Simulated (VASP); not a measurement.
Set up this calculation in VASP 6.6.1, as the native input.

- Task: single point
- Functional: PBE0(alpha)
- Potentials or basis: VASP PAW PBE potentials, release 64 (O, Li_sv)
- Cutoff: 520 eV
- k mesh: 5 × 5 × 6
- Occupations: fermi-dirac, width 0.05 eV
- Spin: no spin polarisation
- Share of exact exchange: 0.4
- Grid for exact exchange (PRECFOCK): Fast
- Exchange at q = 0: truncated
- Further INCAR settings: ALGO = Normal; EDIFF = 1e-06

LiO:

```
O Li
1.0
     2.67161    0.00000    0.00000
     0.00000    2.67161    0.00000
     0.00000    0.00000    2.13188
O Li
1 1
Direct
  0.50000 0.50000 0.50000
  0.00000 0.00000 0.00000
```

The cell comes from a database or a generator and needn't be the stable form of this composition.

These files were run (other wordings do the same):

POSCAR

```
LiO
1.0
    2.6716060000      0.0000000000      0.0000000000
    0.0000000000      2.6716060000      0.0000000000
    0.0000000000      0.0000000000      2.1318820000
O Li
1 1
Direct
    0.5000000000      0.5000000000      0.5000000000
    0.0000000000      0.0000000000      0.0000000000
```

INCAR.step1

```
  ALGO = Normal
  EDIFF = 1E-5
  ENCUT = 520
  GGA = PE
  ISIF = 2
  ISMEAR = -1
  LASPH = T
  LREAL = F
  LWAVE = T
  NELM = 100
  PREC = Accurate
  SIGMA = 0.05
```

INCAR.step2

```
  AEXX = 0.4
  ALGO = Normal
  EDIFF = 1E-6
  ENCUT = 520
  GGA = PE
  HFRCUT = -1
  ISIF = 2
  ISMEAR = -1
  ISTART = 1
  LASPH = T
  LCHARG = F
  LHFCALC = T
  LREAL = F
  LWAVE = F
  NELM = 100
  PREC = Accurate
  PRECFOCK = Fast
  SIGMA = 0.05
```

KPOINTS

```
k-points
0
Gamma
  5 5 6
```

Potentials or basis: VASP PAW PBE potentials, release 64 (O, Li_sv).

Command:

```console
$ cat potpaw_PBE.64/O/POTCAR potpaw_PBE.64/Li_sv/POTCAR > POTCAR
$ cp INCAR.step1 INCAR
$ mpirun -np 1 vasp_std > vasp.out
$ cp INCAR.step2 INCAR
$ mpirun -np 1 vasp_std > vasp.out
```

Results of the run:

| Quantity | Value |
| --- | --- |
| Band gap on the k mesh | none (metal or under the smearing width) |

Caveat: the k mesh is coarse (spacing up to 0.49 Å⁻¹), so the values aren't converged, least of all with exact exchange; an odd number of electrons without spin polarisation forces a metal; a magnetic or distorted state may lie lower.

Run time: 47 s on 1 thread of Intel(R) Xeon(R) 6975P-C (Granite Rapids), with other jobs on the host, peak memory 0.11 GiB.
